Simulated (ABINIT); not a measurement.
SiRu:

```
CELL_PARAMETERS angstrom
2.91612 0.00000 0.00000
0.00000 2.91612 0.00000
0.00000 0.00000 2.91612
ATOMIC_POSITIONS crystal
Ru 0.00000 0.00000 0.00000
Si 0.50000 0.50000 0.50000
```

The cell comes from a database or a generator and needn't be the stable form of this composition.

Base run:

| Property | Result |
| --- | --- |
| Program | ABINIT 10.8.3 (patched build) |
| Functional | PBE |
| Potentials or basis | PseudoDojo NC SR PBE v0.5 standard |
| Cutoff | 1034 eV |
| k mesh | 7 × 7 × 7 |
| Occupations | fermi-dirac, width 0.05 eV |
| Spin | no spin polarisation |

Its results: pressure 6.5 GPa.

The run is repeated on the same cell with these changes: k mesh from 7 × 7 × 7 to 10 × 10 × 10, shifted. What comes out?

Pressure 5.6 GPa.

Cost: of two timed runs behind this (inputs of 2 atoms), the shorter took 15 s of wall time and the longer 1.9 min, on one thread of Intel Xeon at 2.7 GHz. Among them: PBE single point, 15 s. The hosts were shared with other jobs.
